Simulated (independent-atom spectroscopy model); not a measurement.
**BaMoP₂O₈: microprobe k-ratios**

Material: BaMoP₂O₈, density 4.166 g/cm³ (from a cell in the Crystallography Open Database). k-ratios are calculated against notional pure-element standards by Monte Carlo with 8000 tracks; absorption is included, secondary fluorescence is not, and H to Be give no line. Absorption of lines under 1 keV comes from tables that are poor there, so their k-ratios are uncertain by tens of per cent; lines near an edge of the matrix are ill-defined too.

Beam 15 keV at normal incidence, take-off angle 40°.

```
 line  mass share (%)  k-ratio  k / mass fraction  escaping fraction  mean depth (nm)
Ba Lα            32.5    0.261               0.80               0.93              350
Mo Lα            22.7    0.182               0.80               0.75              410
 P Kα            14.6    0.125               0.85               0.74              420
 O Kα            30.2    0.133               0.44               0.24              460
```

Run: 0.77 s of CPU time on 1 thread of Intel(R) Xeon(R) Processor @ 2.60GHz (shared host), peak memory 0.87 GiB. The time includes the standards where they had not yet been cached.
